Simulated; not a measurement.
Crystal: BaFeO3.

```
Ba Fe O
1.0
     4.02000    0.00000    0.00000
     0.00000    4.02000    0.00000
     0.00000    0.00000    4.02000
Ba Fe O
1 1 3
Direct
  0.00000 0.00000 0.00000
  0.50000 0.50000 0.50000
  0.50000 0.00000 0.50000
  0.00000 0.50000 0.50000
  0.50000 0.50000 0.00000
```

Base run:

| Item | Value |
| --- | --- |
| Program | unnamed code |
| Functional | PBEsol |
| Potentials or basis | built-in PAW |
| Cutoff | 420 eV (not typed: the program's choice for these potentials) |
| k mesh | 6 × 6 × 6 |
| Occupations | fermi-dirac, width 0.05 eV |
| Spin | collinear spin, ferromagnetic start |
| Starting moments | [0.0, 4.5, 0.0, 0.0, 0.0] μB |
| Fixed moment | 4.5 μB |

Its results: pressure -9.0 GPa; site moments Ba +0.01; Fe +3.24; O +0.30 μB.

Question: The run is repeated on the same cell with these changes: fixed moment from 4.5 μB to 0.8 μB; moments at the start from [0.0, 4.5, 0.0, 0.0, 0.0] to [0.0, 0.8, 0.0, 0.0, 0.0]. What comes out?

Answer: Pressure -17.8 GPa; site moments Ba -0.00; Fe +0.78; O -0.01 μB.

Caveats: the total moment is fixed, so each spin has its own Fermi level; a cell with one magnetic atom can't hold antiferromagnetic order, which such compounds often take; the PAW data sets come from PBE, with cores solved anew for the run's functional, which leaves a small shift of forces and pressure; the thresholds are loose for stress.

Timing: two timed runs behind this (PBEsol single point; inputs of 5 atoms) took 1.4 s of wall time each, on 2 threads of AMD EPYC 9R45 (Zen 5). Launch command: `dft run input.yaml --threads 2 --pin off --max-ram 5632MiB --backend cpu --events-out ev --progress --plain --runs-dir out`. The hosts were shared with other jobs. The program was a development build.
